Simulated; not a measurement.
# Sr3MgPtO6: field gradients as cell or settings change, part 3 of 3

Aim: follow the field gradients at the nuclei of Sr3MgPtO6 through further changes. The cell is a refined structure from the COD. Its positions were relaxed in an earlier run. Planned: atom 21 (O) moved by 0.10 Å; atom 22 (O) moved by 0.15 Å; all 2 Mg of one site replaced by Zn, ions relaxed.

DFT, PBE, plane-wave PAW, default files, scalar-relativistic. Earlier steps stand in the parts before.

**4. All 2 Mg of one site replaced by Zn, ions relaxed**

File input.yaml:

```yaml
crystal:
  lattice:
    - [4.8216, 2.7837520579, 3.7037333333]
    - [-4.8216, 2.7837520579, 3.7037333333]
    - [0.0, -5.5675041158, 3.7037333333]
  atoms:
    - { symbol: Sr, position: [0.6156070908, 0.8843929092, 0.25] }
    - { symbol: Sr, position: [0.25, 0.6156070908, 0.8843929092] }
    - { symbol: Sr, position: [0.8843929092, 0.25, 0.6156070908] }
    - { symbol: Sr, position: [0.3843929092, 0.1156070908, 0.75] }
    - { symbol: Sr, position: [0.75, 0.3843929092, 0.1156070908] }
    - { symbol: Sr, position: [0.1156070908, 0.75, 0.3843929092] }
    - { symbol: Zn, position: [0.25, 0.25, 0.25] }
    - { symbol: Zn, position: [0.75, 0.75, 0.75] }
    - { symbol: Pt, position: [0.0, 0.0, 0.0] }
    - { symbol: Pt, position: [0.5, 0.5, 0.5] }
    - { symbol: O, position: [0.2898162993, 0.9641695406, 0.094026388] }
    - { symbol: O, position: [0.094026388, 0.2898162993, 0.9641695406] }
    - { symbol: O, position: [0.9641695406, 0.094026388, 0.2898162993] }
    - { symbol: O, position: [0.405973612, 0.5358304594, 0.2101837006] }
    - { symbol: O, position: [0.5358304594, 0.2101837006, 0.405973612] }
    - { symbol: O, position: [0.2101837006, 0.405973612, 0.5358304594] }
    - { symbol: O, position: [0.7101837006, 0.0358304594, 0.905973612] }
    - { symbol: O, position: [0.905973612, 0.7101837006, 0.0358304594] }
    - { symbol: O, position: [0.0358304594, 0.905973612, 0.7101837006] }
    - { symbol: O, position: [0.594026388, 0.4641695406, 0.7898162994] }
    - { symbol: O, position: [0.4641695406, 0.7898162994, 0.594026388] }
    - { symbol: O, position: [0.7898162994, 0.594026388, 0.4641695406] }
kpoints:
  mp_grid: { grid: [3, 3, 3] }
scf:
  occupations: { method: fermi_dirac, width: 0.02 }
hamiltonian:
  xc: pbe
  pseudopotentials: { kind: paw }
output:
  forces: true
  stress: true
  populations: true
  efg:
    quadrupole_moments_barn: { Sr: 0.305, Zn: 0.122, O: -0.02558 }
    contact_densities: true
relax:
  f_tol: 0.02
  max_steps: 60
```

The run is started by

```bash
$ dft run input.yaml --threads 1 --pin off --max-ram 3072MiB --backend cpu --events-out ev --progress --plain --runs-dir out
```

The log of the run:

```text
Warning: output.stress: scf.convergence.dr2_threshold = 1e-7 eV (the SCF's general default) is looser than the 2.2e-9 eV advised for a printed stress (1e-10 eV for each atom of the cell: 22). What an SCF threshold leaves in a stress goes as its square root, and in the free energy as the threshold itself, and one threshold admits the most on a small cell: of the crystals measured, under no hybrid functional and no lock of the moments, on runs that ended without the residual-converged pass, on stresses that held no estimate of that error, the worst erred by over 100 MPa in a component at 1e-7 eV an atom and by under 5 at 1e-10. Every solve of this run answers to scf.convergence.dr2_threshold, and the tensor of one is reported: a single SCF on the reported geometry and on this run's grids (its basis.xc_grid and basis.ecutrho_ratio typed), with scf.convergence.dr2_threshold at 2.2e-9 eV or tighter, prints it and tightens no other solve. Else set scf.convergence.dr2_threshold to 2.2e-9 eV or tighter. The threshold is an SCF's pass mark: one that does not reach it within its budget of iterations ends unconverged, or closes short of it on a stop that the run arms, and scf.convergence.dr2_threshold's page says what that costs each kind of run
Warning: RAYON_NUM_THREADS=1 ignored (pool sized by the plan → 1); use --threads N
Sr, Pt: output.efg is read without spin–orbit coupling, which moves field gradients at and beside such atoms by some per cent and up to a factor of two; PAW files take it under magnetization.noncollinear and magnetization.spin_orbit
Engine: dft, aarch64-unknown-linux-gnu
Pseudopotentials: kind: paw
Pseudopotential: Sr, paw, valence charge 10, recommended cutoff 420 eV (normal), Sr.paw
Pseudopotential: Zn, paw, valence charge 12, recommended cutoff 420 eV (normal), Zn.paw
Pseudopotential: Pt, paw, valence charge 18, recommended cutoff 420 eV (normal), Pt.paw
Pseudopotential: O, paw, valence charge 6, recommended cutoff 420 eV (normal), O.paw
Functional definition: PBE
  parameter kappa = 0.804
  parameter beta = 0.06672455060314922
  exchange = pbe_x(kappa = kappa, mu = beta*pi^2/3)
  correlation = pbe_c(beta = beta)
Crystal: 22 atoms, lattice volume = 298.272 Å³
Basis set: ecut = 420 eV, 5851 PW (Γ), exchange–correlation on 90×90×90 points (8 copies of the dense FFT grid, shifted against one another)
Bands: 118, of which v1, the nominal top of the filled ones, is band 96 counted from 1 (95 counted from 0)
Symmetry: 12 space group operations
Space group: R-3c (ITA 167), of the structure as read, at distance tolerance 6.7e-5 Å
k-points: 6 of 27
Non-local potential: Sr, projectors of the file, l = 0: 3, l = 1: 2, l = 2: 2
Non-local potential: Zn, projectors of the file, l = 0: 2, l = 1: 2, l = 2: 3, l = 3: 1
Non-local potential: Pt, projectors of the file, l = 0: 3, l = 1: 2, l = 2: 2, l = 3: 1
Non-local potential: O, projectors of the file, l = 0: 2, l = 1: 2, l = 2: 1
PAW form: soft (Blöchl's): semilocal exchange-correlation on the pseudo side does not see the compensation charge
PAW one-centre angular grid: Sr, 110 points (default); XC on 64 Gauss nodes
PAW one-centre angular grid: Zn, 590 points (default); XC on 64 Gauss nodes
PAW one-centre angular grid: Pt, 590 points (default); XC on 64 Gauss nodes
PAW one-centre angular grid: O, 110 points (default); XC on 64 Gauss nodes
Initial density: superposition of atomic densities (neutral atoms: chi_scale 0, normalization atom), corrected by the library's trained network
Initial wavefunctions: pseudopotential atomic-orbital guess
Functional: x = pbe(κ = 0.804, μ = 0.2195149727645171), c = pbe(β = 0.06672455060314922)
SCF iter   1: F=—  HF=-59772.926505 eV  |F-HF|=—  |Δ(HF+E_count)|=         —  Δρ=2.12e-3  dr2=1.12e-2  ethr=1.77e-3  ⟨swp⟩=9.2  Hψ=3439  notcnv=0  defer=14
preconditioner: auto → Resta (q_TF=auto, 2.535 Å⁻¹)  ε∞=5.2  [insulator: Δε(μ)=2.632 eV  Ē_g=13.483 eV  σ=0.020 eV  W_gap=1.00  n_scr=80 (ndim 8)  ℏωp=27.5 eV  f_vac=0.018  D(μ)=0.00/eV (n_scr^D=0)  ε∞_Penn≈5.2]
SCF iter   2: F=—  HF=-59772.940939 eV  |F-HF|=—  |Δ(HF+E_count)|=   1.44e-2  Δρ=1.14e-3  dr2=1.81e-3  ethr=5.85e-6  ⟨swp⟩=3.0  Hψ=1675  notcnv=0  defer=104
SCF iter   3: F=—  HF=-59772.941655 eV  |F-HF|=—  |Δ(HF+E_count)|=   7.16e-4  Δρ=5.81e-4  dr2=5.75e-4  ethr=9.43e-7  ⟨swp⟩=2.0  Hψ=1162  notcnv=0  defer=104
SCF iter   4: F=—  HF=-59772.942072 eV  |F-HF|=—  |Δ(HF+E_count)|=   4.17e-4  Δρ=1.73e-4  dr2=8.02e-5  ethr=2.99e-7  ⟨swp⟩=2.0  Hψ=1022  notcnv=0  defer=104
SCF iter   5: F=—  HF=-59772.942065 eV  |F-HF|=—  |Δ(HF+E_count)|=   7.66e-6  Δρ=6.46e-5  dr2=1.39e-5  ethr=4.18e-8  ⟨swp⟩=2.0  Hψ=1092  notcnv=0  defer=104
SCF iter   6: F=-59772.942069 eV  HF=-59772.942069 eV  |F-HF|=1.24e-7  |Δ(HF+E_count)|=   4.70e-6  Δρ=2.65e-5  dr2=1.37e-6  ethr=5.21e-9  ⟨swp⟩=4.0  Hψ=2191  notcnv=0
SCF 1 converged in 6 iterations: F = -59772.942069 eV  dr2 = 1.37e-6
relax step   1: F+E_penalty+E_count = -59772.94206931 eV  Δ(F+E_penalty+E_count) = +0.000e0 eV  max|allowed force component| = 2.455e-1 eV/Å  Δτ_max = 0.0000 Å  (6 SCF iters, dr2 threshold 1.00e-5 eV, accepted)
[... 11 lines left out ...]
relax step   2: F+E_penalty+E_count = -59772.98045842 eV  Δ(F+E_penalty+E_count) = -3.839e-2 eV  max|allowed force component| = 4.345e-2 eV/Å  Δτ_max = 0.0208 Å  (6 SCF iters, dr2 threshold 3.77e-6 eV, accepted)
[... 8 lines left out ...]
relax step   3: F+E_penalty+E_count = -59772.98240078 eV  Δ(F+E_penalty+E_count) = -1.942e-3 eV  max|allowed force component| = 2.656e-3 eV/Å  Δτ_max = 0.0057 Å  (6 SCF iters, accepted)
NSCF: frozen V_eff on 6 k-points
the band table was solved once a step of the walk had ended and its energy, with any forces and stress, was formed, with the checks that follow a solve (3784 applications of the Hamiltonian). They found nothing against the state; the energy, forces and stress were not computed again (output.eigenvalues in the input reference)
SCF converged after 6 iterations
Free energy (F): -59772.982401 eV
Harris-Foulkes:  -59772.982401 eV  (|F-HF|=2.05e-8)
Internal energy: -59772.982401 eV  (E = F + TS)
E sigma→0 (E₀):  -59772.982401 eV
Fermi energy:    11.721736 eV
--- Per-component energies (eV) ---
  E_band       = -742.290570
  E_kinetic    = 5122.399458
  E_local      = -16343.926467  (includes V_loc(G=0)·N_el)
  E_nonlocal   = 3428.063063
  E_hartree    = 5966.986821
  E_xc         = -2734.028695
  E_vxc        = -2826.592247  (∫ρ·V_xc dr)
  E_paw        = -40635.202527  (= ΣΔE_a)
  E_vpaw       = -2056.226342  (= ΣTr[D̂ρ^β])
  E_aug_tail   = 0.028749  (compensation charges beyond the density's cutoff)
  E_ewald      = -14577.302802
  E_smearing   = -0.000000  (= −TS)
  E_closure    = 0.000000  (closes the sum)
  Σ components = -59772.982401   (vs F -59772.982401, Δ=0.00e0)
--- Forces (eV/Å), atoms counted from 1 ---
  atom   1  Sr    -0.00088494    -0.00000000     0.00000000
  atom   2  Sr     0.00044247    -0.00076638     0.00000000
  atom   3  Sr     0.00044247     0.00076638     0.00000000
  atom   4  Sr     0.00088494     0.00000000    -0.00000000
  atom   5  Sr    -0.00044247     0.00076638    -0.00000000
  atom   6  Sr    -0.00044247    -0.00076638     0.00000000
  atom   7  Zn     0.00000000     0.00000000    -0.00000000
  atom   8  Zn    -0.00000000     0.00000000     0.00000000
  atom   9  Pt     0.00000000     0.00000000     0.00000000
  atom  10  Pt     0.00000000     0.00000000    -0.00000000
  atom  11  O     -0.00081750     0.00259504    -0.00085960
  atom  12  O     -0.00183863    -0.00200549    -0.00085960
  atom  13  O      0.00265612    -0.00058955    -0.00085960
  atom  14  O      0.00265612     0.00058955     0.00085960
  atom  15  O     -0.00081750    -0.00259504     0.00085960
  atom  16  O     -0.00183863     0.00200549     0.00085960
  atom  17  O      0.00081750    -0.00259504     0.00085960
  atom  18  O      0.00183863     0.00200549     0.00085960
  atom  19  O     -0.00265612     0.00058955     0.00085960
  atom  20  O     -0.00265612    -0.00058955    -0.00085960
  atom  21  O      0.00081750     0.00259504    -0.00085960
  atom  22  O      0.00183863    -0.00200549    -0.00085960
  max |Σ_I F_I| component: 6.40e-18 eV/Å
--- Stress (GPa, compression-positive) ---
        2.556752       0.000000       0.000000
       -0.000000       2.556752      -0.000000
        0.000000       0.000000       6.189721
  P = ⅓ Tr σ = 3.7677 GPa (37.677 kbar)
--- PAW observables at the nuclei: V_zz in 10²¹ V/m², potentials from the cell's mean, atoms counted from 1 ---
  atom   1  Sr V_zz =    +3.703540   η = 0.2788   by run symmetry: allowed   C_q = +27.3131 MHz
            electrostatic potential = -5513.482190 V   contact ρ = 401064.333307 e/Å³
  atom   2  Sr V_zz =    +3.703540   η = 0.2788   by run symmetry: allowed   C_q = +27.3131 MHz
            electrostatic potential = -5513.482190 V   contact ρ = 401064.333304 e/Å³
  atom   3  Sr V_zz =    +3.703540   η = 0.2788   by run symmetry: allowed   C_q = +27.3131 MHz
            electrostatic potential = -5513.482190 V   contact ρ = 401064.333304 e/Å³
  atom   4  Sr V_zz =    +3.703540   η = 0.2788   by run symmetry: allowed   C_q = +27.3131 MHz
            electrostatic potential = -5513.482190 V   contact ρ = 401064.333307 e/Å³
  atom   5  Sr V_zz =    +3.703540   η = 0.2788   by run symmetry: allowed   C_q = +27.3131 MHz
            electrostatic potential = -5513.482190 V   contact ρ = 401064.333304 e/Å³
  atom   6  Sr V_zz =    +3.703540   η = 0.2788   by run symmetry: allowed   C_q = +27.3131 MHz
            electrostatic potential = -5513.482190 V   contact ρ = 401064.333304 e/Å³
  atom   7  Zn V_zz =    -3.450069   η = 0.0000   by run symmetry: allowed   C_q = -10.1775 MHz
            electrostatic potential = -3947.452292 V   contact ρ = 166586.759728 e/Å³
  atom   8  Zn V_zz =    -3.450069   η = 0.0000   by run symmetry: allowed   C_q = -10.1775 MHz
            electrostatic potential = -3947.452292 V   contact ρ = 166586.759728 e/Å³
  atom   9  Pt V_zz =    +2.007347   η = 0.0000   by run symmetry: allowed
            electrostatic potential = -16112.098410 V   contact ρ = 12084486.790437 e/Å³
  atom  10  Pt V_zz =    +2.007347   η = 0.0000   by run symmetry: allowed
            electrostatic potential = -16112.098410 V   contact ρ = 12084486.790437 e/Å³
  atom  11  O  V_zz =   +10.094005   η = 0.4598   by run symmetry: allowed   C_q = -6.2434 MHz
            electrostatic potential = -627.108316 V   contact ρ = 2157.940358 e/Å³
  atom  12  O  V_zz =   +10.094005   η = 0.4598   by run symmetry: allowed   C_q = -6.2434 MHz
            electrostatic potential = -627.108316 V   contact ρ = 2157.940357 e/Å³
  atom  13  O  V_zz =   +10.094005   η = 0.4598   by run symmetry: allowed   C_q = -6.2434 MHz
            electrostatic potential = -627.108316 V   contact ρ = 2157.940358 e/Å³
  atom  14  O  V_zz =   +10.094005   η = 0.4598   by run symmetry: allowed   C_q = -6.2434 MHz
            electrostatic potential = -627.108316 V   contact ρ = 2157.940358 e/Å³
  atom  15  O  V_zz =   +10.094005   η = 0.4598   by run symmetry: allowed   C_q = -6.2434 MHz
            electrostatic potential = -627.108316 V   contact ρ = 2157.940358 e/Å³
  atom  16  O  V_zz =   +10.094005   η = 0.4598   by run symmetry: allowed   C_q = -6.2434 MHz
            electrostatic potential = -627.108316 V   contact ρ = 2157.940357 e/Å³
  atom  17  O  V_zz =   +10.094005   η = 0.4598   by run symmetry: allowed   C_q = -6.2434 MHz
            electrostatic potential = -627.108316 V   contact ρ = 2157.940358 e/Å³
  atom  18  O  V_zz =   +10.094005   η = 0.4598   by run symmetry: allowed   C_q = -6.2434 MHz
            electrostatic potential = -627.108316 V   contact ρ = 2157.940357 e/Å³
  atom  19  O  V_zz =   +10.094005   η = 0.4598   by run symmetry: allowed   C_q = -6.2434 MHz
            electrostatic potential = -627.108316 V   contact ρ = 2157.940358 e/Å³
  atom  20  O  V_zz =   +10.094005   η = 0.4598   by run symmetry: allowed   C_q = -6.2434 MHz
            electrostatic potential = -627.108316 V   contact ρ = 2157.940358 e/Å³
  atom  21  O  V_zz =   +10.094005   η = 0.4598   by run symmetry: allowed   C_q = -6.2434 MHz
            electrostatic potential = -627.108316 V   contact ρ = 2157.940358 e/Å³
  atom  22  O  V_zz =   +10.094005   η = 0.4598   by run symmetry: allowed   C_q = -6.2434 MHz
            electrostatic potential = -627.108316 V   contact ρ = 2157.940357 e/Å³
--- Band table (eV; the first three rows and the last of 6) ---
[... 4 lines left out ...]
--- Relaxed structure (3 steps of the walk, 3 accepted, 0 SCFs on fresh bases) ---
  F+E_penalty+E_count = -59772.98240078 eV   max|allowed force component| = 2.656e-3 eV/Å
  atoms:
    - { symbol: Sr, position: [0.6150134697728831, 0.8849865302271172, 0.25000000000000017] }
    - { symbol: Sr, position: [0.2500000000000001, 0.6150134697728831, 0.8849865302271172] }
    - { symbol: Sr, position: [0.8849865302271172, 0.25000000000000017, 0.6150134697728831] }
    - { symbol: Sr, position: [0.384986530227117, 0.11501346977288296, 0.75] }
    - { symbol: Sr, position: [0.75, 0.384986530227117, 0.1150134697728829] }
    - { symbol: Sr, position: [0.1150134697728829, 0.75, 0.38498653022711704] }
    - { symbol: Zn, position: [0.25, 0.25, 0.25] }
    - { symbol: Zn, position: [0.75, 0.75, 0.75] }
    - { symbol: Pt, position: [-4.144888440215911e-18, -4.126618275433507e-18, -4.156997455390547e-18] }
    - { symbol: Pt, position: [0.5, 0.5, 0.5] }
    - { symbol: O, position: [0.2886893301907588, 0.960624668832539, 0.09250511216038604] }
    - { symbol: O, position: [0.09250511216038604, 0.2886893301907588, 0.960624668832539] }
    - { symbol: O, position: [0.960624668832539, 0.0925051121603861, 0.2886893301907588] }
    - { symbol: O, position: [0.40749488783961396, 0.5393753311674612, 0.21131066980924124] }
    - { symbol: O, position: [0.5393753311674612, 0.2113106698092413, 0.40749488783961396] }
    - { symbol: O, position: [0.21131066980924124, 0.40749488783961396, 0.5393753311674612] }
    - { symbol: O, position: [0.7113106698092413, 0.03937533116746117, 0.9074948878396141] }
    - { symbol: O, position: [0.9074948878396142, 0.7113106698092414, 0.03937533116746106] }
    - { symbol: O, position: [0.03937533116746117, 0.9074948878396141, 0.7113106698092414] }
    - { symbol: O, position: [0.5925051121603861, 0.46062466883253894, 0.7886893301907588] }
    - { symbol: O, position: [0.46062466883253894, 0.7886893301907588, 0.5925051121603861] }
    - { symbol: O, position: [0.7886893301907587, 0.5925051121603861, 0.460624668832539] }
--- Löwdin populations: 22 sites ---
  site symbol       q [e]
     0     Sr      8.3174
     1     Sr      8.3174
     2     Sr      8.3174
     3     Sr      8.3174
     4     Sr      8.3174
     5     Sr      8.3174
     6     Zn     10.6287
     7     Zn     10.6287
     8     Pt     16.6804
     9     Pt     16.6804
    10      O      7.0974
    11      O      7.0974
    12      O      7.0974
    13      O      7.0974
    14      O      7.0974
    15      O      7.0974
    16      O      7.0974
    17      O      7.0974
    18      O      7.0974
    19      O      7.0974
    20      O      7.0974
    21      O      7.0974
  spilling = 0.012023 (of n_electrons = 192.000000)
```

It took 51 s on 1 thread of Arm Neoverse V1, shared host; peak memory 0.71 GiB.

The steps of the relaxation:

```csv
step,energy change (eV),largest force component (eV/Å)
1,0.0000,0.246
2,-0.0384,0.043
3,-0.0403,0.003
```

Atom 19 and its like (O) moved farthest, 0.026 Å; the mean move was 0.016 Å.

The run ends with gap on the mesh 2.68 eV, largest force 0.003 eV/Å, pressure 3.8 GPa.

Beside the values of step 1 (V_zz in 10²¹ V/m²):

```csv
site,atoms,"V_zz, PBE relaxed","V_zz, swapped","η, PBE relaxed","η, swapped"
Sr,"1, 2, 3, …",3.71,3.70,0.25,0.28
Pt,"9, 10",1.69,2.01,0.00,0.00
O,"11, 12, 13, …",11.11,10.09,0.14,0.46
```

Site by site (atoms counted from 1):

| site | atoms | first shell | V_zz (10²¹ V/m²) | η | C_Q (MHz) |
| --- | --- | --- | --- | --- | --- |
| Sr | 1, 2, 3, 4, … | 8 O at 2.46–2.73 Å | 3.70 | 0.28 | 27.3 (⁸⁷Sr) |
| Zn | 7, 8 | 6 O at 2.20 Å | -3.45 | 0.00 | -10.2 (⁶⁷Zn) |
| Pt | 9, 10 | 6 O at 2.03 Å | 2.01 | 0.00 | – |
| O | 11, 12, 13, 14, … | 1 Pt at 2.03 Å, 1 Zn at 2.20 Å; also 4 Sr at 2.46–2.73 Å | 10.09 | 0.46 | -6.24 (¹⁷O) |

Direction of the V_zz axis (Cartesian unit vector):

```csv
site,atom,x,y,z
Sr,1,0.00,-0.33,0.94
Zn,7,0.00,0.00,1.00
Pt,9,0.00,0.00,1.00
O,11,0.75,0.09,0.66
```

The sizes of the gradients above 0.15 moved by 9 % in the median, 19 % at the site that moves most (small gradients counted from 0.15; Pt, 1.69 to 2.01).

**5. Spectra that follow from step 4**

These are for the changed cell of step 4 (all 2 Mg of one site replaced by Zn, ions relaxed; gap on the mesh 2.68 eV, largest force 0.003 eV/Å, pressure 3.8 GPa), a hypothetical Sr3ZnPtO6 in the parent's cell.

⁶⁷Zn (I = 5/2, Q = 122.0 mb) in zero field: pure quadrupole lines, for atoms at rest. Strengths are squared matrix elements for a powder, against the strongest line of the same site.

```csv
site,count,line (MHz),strength
Zn,2,1.53,1.00
Zn,2,3.05,0.62
```

**6. Summary of results**

What follows sums up all 3 parts.

```
                                                                 quantity                                                                                                                                                      value
                                                           state (step 1)                                                                                        gap on the mesh 2.68 eV, largest force 0.024 eV/Å, pressure 2.8 GPa
                                         V_zz by site, step 1 (10²¹ V/m²)                                                                                                                        Sr 3.71, Mg -1.18, Pt 1.69, O 11.11
                                              largest C_Q in size, step 1                                                                                                                                       27.4 MHz, ⁸⁷Sr at Sr
                      step 2 (atom 21 (O) moved by 0.10 Å) against step 1                                1.1 % in the median, over a factor of two at the site that moves most (small gradients counted from 0.15; Pt, 1.69 to 6.39)
                      step 3 (atom 22 (O) moved by 0.15 Å) against step 1  1.7 % in the median, over a factor of two at the site that moves most (small gradients counted from 0.15; Pt, 1.69 to -4.15), with a change of sign at Pt
step 4 (all 2 Mg of one site replaced by Zn, ions relaxed) against step 1                                                  9 % in the median, 19 % at the site that moves most (small gradients counted from 0.15; Pt, 1.69 to 2.01)
```

Site O (1 Pt at 2.04 Å, 1 Mg at 2.17 Å; also 4 Sr at 2.46–2.73 Å) carries the largest gradient. Against step 1, step 4 (all 2 Mg of one site replaced by Zn, ions relaxed) moves the gradients by up to 19 %. For step 4: the highest ⁶⁷Zn quadrupole line lies at 3.05 MHz, for nuclei at rest; thermal motion mostly lowers such lines a little. Spin–orbit coupling is left out, which by the program's warning shifts gradients at and beside Pt by some per cent, and by up to a factor of two. The gap, too, lacks spin–orbit coupling.

The gaps are Kohn-Sham values of a semilocal functional, not quasiparticle or optical gaps. Such gaps usually fall short of the measured ones.
